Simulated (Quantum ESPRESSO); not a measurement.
**NbIr under changes of volume**

One of the cells (15.684 Å³/atom); the others are scaled copies at fixed shape and fractional positions:

```
Ir Nb
1.0
     2.85035    0.00000    0.00000
     0.00000    2.85035    0.00000
     0.00000    0.00000    3.86100
Ir Nb
1 1
Direct
  0.00000 0.00000 0.00000
  0.50000 0.50000 0.50000
```

- Program: Quantum ESPRESSO 7.5
- Functional: PBEsol
- Potentials or basis: GBRV 1.5 PBEsol
- Cutoff: 612 eV
- Density cutoff: 4898 eV
- k mesh: 9 × 9 × 7
- Occupations: fermi-dirac, width 0.05 eV
- Spin: no spin polarisation

```tsv
volume (Å³/atom)	energy over the lowest point (meV/atom)	pressure (GPa)
14.743	37.70	16.3
15.057	?	?
15.371	0.36	2.9
15.684	0.00	-2.8
15.998	10.17	-7.9
16.312	29.78	-12.4
16.625	57.85	-16.5
```

Task: What does the run at 15.057 Å³/atom give?

Result: Energy over the lowest point 12.47 meV/atom; pressure 9.2 GPa.

Worked out: A Birch-Murnaghan fit of order 3 (a polynomial in V^(-2/3)) to the other rows has its minimum at 15.54 Å³/atom with B0 = V·E''(V) = 280 GPa and B' = 4.3 at fixed shape and positions, which overstates the stiffness. It gives 12.48 meV/atom at 15.057 Å³/atom, against the run's 12.47, and -dE/dV = 9.4 GPa, against 9.2.

Energies are extrapolated to zero smearing.

Cost: 7 timed runs behind this (PBEsol single point; inputs of 2 atoms) needed 14 to 17 s of wall time each (median 15 s), on 2 MPI ranks of Intel Xeon Platinum 8259CL (Skylake/Cascade Lake). Launch command: `OMP_NUM_THREADS=1 mpirun -n 2 pw.x -nk 2 -in pw.in > pw.out`. The hosts were shared with other jobs, which can slow a run.
